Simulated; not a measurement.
CaSi2: electron density at the nuclei under pressure

```yaml
crystal:
  lattice:
    - [3.85000, 0.00000, 0.00000]
    - [-1.92500, 3.33420, 0.00000]
    - [0.00000, 0.00000, 5.20000]
  atoms:
    - { symbol: Ca, position: [0.00000, 0.00000, 0.00000] }
    - { symbol: Si, position: [0.33333, 0.66667, 0.40000] }
    - { symbol: Si, position: [0.66667, 0.33333, 0.60000] }
```

Atoms are numbered in the order listed.

Conventional cell: a = 3.850 Å, b = 3.850 Å, c = 5.200 Å, α = 90.00°, β = 90.00°, γ = 120.00°. Ca (atom 1) is surrounded by 6 Si at 3.04 Å. Si (atom 2) is surrounded by 3 Si at 2.45 Å.

The cell comes from COD entry 1536814, which wasn't checked; take it as a given geometry.

These are results of DFT, LDA, all-electron PAW with datasets made for the crystal, scalar-relativistic, not measurements.

Settings: a Γ-centred 11×11×7 k mesh, Fermi–Dirac smearing of 0.08 eV, cutoff 220 eV (chosen by the program for this cell), no spin polarisation.

The contact density is the mean electron density over the nuclear volume; its changes follow the s electrons' response to bonding and compression. Changes below are taken from the unscaled cell, where it is 41013.2 e/Å³ at Ca1, 12703.6 e/Å³ at Si2.

```json
{"V/V(cell)": "0.9400", "P (GPa)": "-1.1", "Δρ(0) Ca1 (e/Å³)": "0.11", "Δρ(0) Si2 (e/Å³)": "?"}
{"V/V(cell)": "0.9600", "P (GPa)": "-2.5", "Δρ(0) Ca1 (e/Å³)": "?", "Δρ(0) Si2 (e/Å³)": "-0.35"}
{"V/V(cell)": "0.9800", "P (GPa)": "-3.7", "Δρ(0) Ca1 (e/Å³)": "0.03", "Δρ(0) Si2 (e/Å³)": "-0.18"}
{"V/V(cell)": "0.9900", "P (GPa)": "-4.2", "Δρ(0) Ca1 (e/Å³)": "0.01", "Δρ(0) Si2 (e/Å³)": "-0.09"}
{"V/V(cell)": "1.0000", "P (GPa)": "-4.7", "Δρ(0) Ca1 (e/Å³)": "0.00", "Δρ(0) Si2 (e/Å³)": "0.00"}
{"V/V(cell)": "1.0100", "P (GPa)": "-5.2", "Δρ(0) Ca1 (e/Å³)": "-0.02", "Δρ(0) Si2 (e/Å³)": "0.09"}
{"V/V(cell)": "1.0200", "P (GPa)": "-5.7", "Δρ(0) Ca1 (e/Å³)": "-0.03", "Δρ(0) Si2 (e/Å³)": "?"}
{"V/V(cell)": "1.0400", "P (GPa)": "-6.6", "Δρ(0) Ca1 (e/Å³)": "-0.04", "Δρ(0) Si2 (e/Å³)": "0.38"}
{"V/V(cell)": "1.0600", "P (GPa)": "-7.3", "Δρ(0) Ca1 (e/Å³)": "-0.05", "Δρ(0) Si2 (e/Å³)": "0.58"}
```

Task: What belongs in the row "0.9400", column "Δρ(0) Si2 (e/Å³)"?

Result: -0.52.

Task: Give the missing entry: row "0.9600", column "Δρ(0) Ca1 (e/Å³)".

Result: 0.07.

Task: Fill in "Δρ(0) Si2 (e/Å³)" for the row "1.0200".

Result: 0.19.

The datasets are made afresh for each cell, so very small changes are uncertain.

Time and hardware: 9 timed runs behind this (inputs of 3 atoms) needed 9 to 18 s of wall time each (median 11 s), on one thread of Arm Neoverse V1. Launch command: `dft run input.yaml --threads 1 --pin off --max-ram 4096MiB --backend cpu --events-out ev --progress --plain --runs-dir out`. The hosts were shared with other jobs. The program was a development build.
